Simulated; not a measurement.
# How GdAg answers to pressure

```
CELL_PARAMETERS angstrom
3.66000 0.00000 0.00000
0.00000 3.66000 0.00000
0.00000 0.00000 3.66000
ATOMIC_POSITIONS crystal
Gd 0.50000 0.50000 0.50000
Ag 0.00000 0.00000 0.00000
```

The cell is COD entry 1509358, as deposited and not checked against the literature; nothing was relaxed.

Semilocal functionals without a Hubbard term describe localised f shells poorly; where the shell is localised, the real material differs.

The magnetic state is the one reached from the start moments; no search over orders was made, so it needn't be the ground state.

No spin–orbit coupling, which matters for the heavy atoms here.

Method: DFT, PBE, all-electron LAPW, scalar-relativistic.

Sampling and basis: a Γ-centred 11×11×11 k mesh, Fermi–Dirac smearing of 0.05 eV, basis error target 0.25 meV/atom, spin-polarised from start moments Gd1 7 μB.

The cell is scaled evenly with fractional coordinates held.

```json
{"V/V(cell)": "0.9750", "P (GPa)": "2.93", "cell moment (μB)": "7.196"}
{"V/V(cell)": "1.0000", "P (GPa)": "1.23", "cell moment (μB)": "7.184"}
{"V/V(cell)": "1.0250", "P (GPa)": "-0.25", "cell moment (μB)": "7.172"}
{"V/V(cell)": "1.0500", "P (GPa)": "-1.54", "cell moment (μB)": "7.160"}
```

From the rows at 0.9750 and 1.0250, what is the bulk modulus at the cell's volume?

B = −ΔP/Δln V = −[(-0.25) − (2.93)]/0.05001 = 63.6 GPa.

How does the moment scale with volume?

dln M/dln V = ln(7.172/7.196)/0.05001 = -0.07: the moment hardly moves, as with a saturated or integer moment.

Predict the row at V/V(cell) = 0.9500. How far is a linear estimate of P off?

P = 4.88 GPa, moment 7.208 μB. The linear estimate P(cell) − B ln(V/V(cell)) = 4.49 GPa misses by 0.39 GPa, since the modulus grows under compression.

Cost: 5 timed runs behind this (inputs of 2 atoms) took 38 to 51 s of wall time each (median 41 s), on one thread (processor not recorded). The program was a development build.
